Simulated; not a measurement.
A plane-wave DFT run (scalar-relativistic PAW potentials unless the input names others): input and command.

```yaml
crystal:
  lattice:
    - [3.78215878, -2.18363039, 4.11078592]
    - [0.0, 4.36726078, 4.11078592]
    - [-3.78215878, -2.18363039, 4.11078592]
  atoms:
    - { symbol: Ga, position: [0.6108769884, 0.2775436551, 0.6108769884] }
    - { symbol: Ga, position: [0.2775436551, 0.6108769884, 0.6108769884] }
    - { symbol: Ga, position: [0.9442103218, 0.2775436551, 0.2775436551] }
    - { symbol: Ga, position: [0.2775436551, 0.2775436551, 0.9442103218] }
    - { symbol: Ga, position: [0.6108769884, 0.6108769884, 0.2775436551] }
    - { symbol: Ga, position: [0.9442103218, 0.9442103218, 0.6108769884] }
    - { symbol: Ga, position: [0.2775436551, 0.9442103218, 0.2775436551] }
    - { symbol: Ga, position: [0.9442103218, 0.6108769884, 0.9442103218] }
    - { symbol: Ga, position: [0.6108769884, 0.9442103218, 0.9442103218] }
    - { symbol: Ga, position: [0.5553214329, 0.5553214329, 0.8886547662] }
    - { symbol: Ga, position: [0.2219880995, 0.8886547662, 0.8886547662] }
    - { symbol: Ga, position: [0.8886547662, 0.5553214329, 0.5553214329] }
    - { symbol: Ga, position: [0.2219880995, 0.5553214329, 0.2219880995] }
    - { symbol: Ga, position: [0.5553214329, 0.8886547662, 0.5553214329] }
    - { symbol: Ga, position: [0.8886547662, 0.2219880995, 0.8886547662] }
    - { symbol: Ga, position: [0.2219880995, 0.2219880995, 0.5553214329] }
    - { symbol: Ga, position: [0.8886547662, 0.8886547662, 0.2219880995] }
    - { symbol: Ga, position: [0.5553214329, 0.2219880995, 0.2219880995] }
    - { symbol: "N", position: [0.7363452338, 0.4030119005, 0.7363452338] }
    - { symbol: "N", position: [0.4030119005, 0.7363452338, 0.7363452338] }
    - { symbol: "N", position: [0.0696785671, 0.4030119005, 0.4030119005] }
    - { symbol: "N", position: [0.4030119005, 0.4030119005, 0.0696785671] }
    - { symbol: "N", position: [0.7363452338, 0.7363452338, 0.4030119005] }
    - { symbol: "N", position: [0.0696785671, 0.0696785671, 0.7363452338] }
    - { symbol: "N", position: [0.4030119005, 0.0696785671, 0.4030119005] }
    - { symbol: "N", position: [0.0696785671, 0.7363452338, 0.0696785671] }
    - { symbol: "N", position: [0.7363452338, 0.0696785671, 0.0696785671] }
    - { symbol: "N", position: [0.3474563449, 0.3474563449, 0.6807896782] }
    - { symbol: "N", position: [0.0141230116, 0.6807896782, 0.6807896782] }
    - { symbol: "N", position: [0.6807896782, 0.3474563449, 0.3474563449] }
    - { symbol: "N", position: [0.0141230116, 0.3474563449, 0.0141230116] }
    - { symbol: "N", position: [0.3474563449, 0.6807896782, 0.3474563449] }
    - { symbol: "N", position: [0.6807896782, 0.0141230116, 0.6807896782] }
    - { symbol: "N", position: [0.0141230116, 0.0141230116, 0.3474563449] }
    - { symbol: "N", position: [0.6807896782, 0.6807896782, 0.0141230116] }
    - { symbol: "N", position: [0.3474563449, 0.0141230116, 0.0141230116] }
basis:
  ecutwfc: 420
  xc_grid: 2
kpoints:
  mp_grid: { grid: [2, 2, 2], shift: [0.5, 0.5, 0.5] }
hamiltonian:
  xc: lda
scf:
  occupations: { method: gaussian, width: 0.01 }
  max_iter: 50
output:
  forces: true
  eigenvalues: true
  stress: true
```

```bash
dft run input.yaml --threads 4 --pin off --max-ram 8192MiB --backend cpu --events-out ev --progress --plain --runs-dir out
```

Abridged log:
```
Basis set: ecut = 420 eV, 3973 PW (Γ), exchange–correlation on 90×90×90 points (8 copies of the dense FFT grid, shifted against one another)
Bands: 198, of which v1, the nominal top of the filled ones, is band 162 counted from 1 (161 counted from 0)
Symmetry: 54 space group operations
k-points: 2 of 8 (time reversal used)
SCF iter   1: F=—  HF=-73290.476612 eV  |F-HF|=—  |Δ(HF+E_count)|=         —  Δρ=3.95e-2  dr2=2.20e0  ethr=1.77e-3  ⟨swp⟩=6.0  Hψ=1828  notcnv=0  defer=38
SCF iter   2: F=—  HF=-73289.764173 eV  |F-HF|=—  |Δ(HF+E_count)|=   7.12e-1  Δρ=1.70e-2  dr2=3.00e-1  ethr=6.80e-4  ⟨swp⟩=2.5  Hψ=544  notcnv=0  defer=60
SCF iter   3: F=—  HF=-73289.680236 eV  |F-HF|=—  |Δ(HF+E_count)|=   8.39e-2  Δρ=4.78e-3  dr2=2.40e-2  ethr=9.25e-5  ⟨swp⟩=2.0  Hψ=671  notcnv=0  defer=60
SCF iter   4: F=—  HF=-73289.672490 eV  |F-HF|=—  |Δ(HF+E_count)|=   7.75e-3  Δρ=2.33e-3  dr2=2.96e-3  ethr=7.40e-6  ⟨swp⟩=3.0  Hψ=679  notcnv=0  defer=38
automatic band count: iteration 4 solves 187 bands in place of 198: the levels show a gap, and the empty bands left out lie too high to hold charge; the band table lists the bands solved (type scf.n_extra_bands for more)
SCF iter   5: F=—  HF=-73289.671695 eV  |F-HF|=—  |Δ(HF+E_count)|=   7.94e-4  Δρ=3.39e-4  dr2=7.75e-5  ethr=9.14e-7  ⟨swp⟩=2.0  Hψ=657  notcnv=0  defer=38
SCF iter   6: F=—  HF=-73289.671584 eV  |F-HF|=—  |Δ(HF+E_count)|=   1.11e-4  Δρ=9.52e-5  dr2=1.18e-5  ethr=2.39e-8  ⟨swp⟩=3.0  Hψ=742  notcnv=0  defer=38
SCF iter   7: F=—  HF=-73289.671577 eV  |F-HF|=—  |Δ(HF+E_count)|=   6.78e-6  Δρ=1.09e-5  dr2=1.40e-7  ethr=3.65e-9  ⟨swp⟩=2.5  Hψ=661  notcnv=0  defer=38
SCF iter   8: F=—  HF=-73289.671577 eV  |F-HF|=—  |Δ(HF+E_count)|=   8.92e-9  Δρ=7.21e-6  dr2=6.04e-8  ethr=3.09e-11  ⟨swp⟩=15.0  Hψ=2189  notcnv=0
SCF iter   9: F=-73289.671577 eV  HF=-73289.671577 eV  |F-HF|=3.78e-9  |Δ(HF+E_count)|=   7.29e-8  Δρ=1.88e-6  dr2=4.36e-9  ethr=1.86e-11  ⟨swp⟩=5.0  Hψ=1518  notcnv=0
SCF 1 converged in 9 iterations: F = -73289.671577 eV  dr2 = 4.36e-9
SCF converged after 9 iterations
Free energy (F): -73289.671577 eV
Harris-Foulkes:  -73289.671577 eV  (|F-HF|=3.78e-9)
Internal energy: -73289.671577 eV  (E = F + TS)
E sigma→0 (E₀):  -73289.671577 eV
Fermi energy:    27.631248 eV
--- Forces (eV/Å), atoms counted from 1 ---
  atom   1  Ga     0.00000000     0.00000000     0.51718038
  atom   2  Ga     0.00000000     0.00000000     0.51718038
  atom   3  Ga     0.00000000     0.00000000     0.51718038
  atom   4  Ga     0.00000000     0.00000000     0.51718038
  atom   5  Ga     0.00000000     0.00000000     0.51718038
  atom   6  Ga     0.00000000     0.00000000     0.51718038
  atom   7  Ga     0.00000000     0.00000000     0.51718038
  atom   8  Ga     0.00000000     0.00000000     0.51718038
  atom   9  Ga     0.00000000     0.00000000     0.51718038
  atom  10  Ga     0.00000000     0.00000000     0.52013198
  atom  11  Ga     0.00000000     0.00000000     0.52013198
  atom  12  Ga     0.00000000     0.00000000     0.52013198
  atom  13  Ga     0.00000000     0.00000000     0.52013198
  atom  14  Ga     0.00000000     0.00000000     0.52013198
  atom  15  Ga     0.00000000     0.00000000     0.52013198
  atom  16  Ga     0.00000000     0.00000000     0.52013198
  atom  17  Ga     0.00000000     0.00000000     0.52013198
  atom  18  Ga     0.00000000     0.00000000     0.52013198
  atom  19  N      0.00000000     0.00000000    -0.52205313
  atom  20  N      0.00000000     0.00000000    -0.52205313
  atom  21  N      0.00000000     0.00000000    -0.52205313
  atom  22  N      0.00000000     0.00000000    -0.52205313
  atom  23  N      0.00000000     0.00000000    -0.52205313
  atom  24  N      0.00000000     0.00000000    -0.52205313
  atom  25  N      0.00000000     0.00000000    -0.52205313
  atom  26  N      0.00000000     0.00000000    -0.52205313
  atom  27  N      0.00000000     0.00000000    -0.52205313
  atom  28  N      0.00000000     0.00000000    -0.51525885
  atom  29  N      0.00000000     0.00000000    -0.51525885
  atom  30  N      0.00000000     0.00000000    -0.51525885
  atom  31  N      0.00000000     0.00000000    -0.51525885
  atom  32  N      0.00000000     0.00000000    -0.51525885
  atom  33  N      0.00000000     0.00000000    -0.51525885
  atom  34  N      0.00000000     0.00000000    -0.51525885
  atom  35  N      0.00000000     0.00000000    -0.51525885
  atom  36  N      0.00000000     0.00000000    -0.51525885
--- Stress (GPa, compression-positive) ---
      551.090441       0.000000       0.000000
        0.000000     551.090441       0.000000
        0.000000       0.000000     552.953807
  P = ⅓ Tr σ = 551.7116 GPa (5517.116 kbar)
```

The run was meant for a cell not far from equilibrium. What should be changed?

The fault is a lattice far too small (lattice vectors times 0.800). Setting it back cures it. The run converged all the same, with an energy at zero smearing 5.2 eV/atom above the reference's, pressure 551.71 GPa, largest force 0.522 eV/Å, gap on the mesh 5.45 eV, so convergence alone doesn't show that an input is right. A reference run of the cell with lattice vectors 4.7277 -2.7295 5.1385; 0.0000 5.4591 5.1385; -4.7277 -2.7295 5.1385 Å and the atoms in their places converged with pressure 0.01 GPa, largest force 0.002 eV/Å, gap on the mesh 3.45 eV.

The run took 9.9 s on 4 threads of AMD EPYC (Zen 3) (shared host), peak memory 0.7 GiB.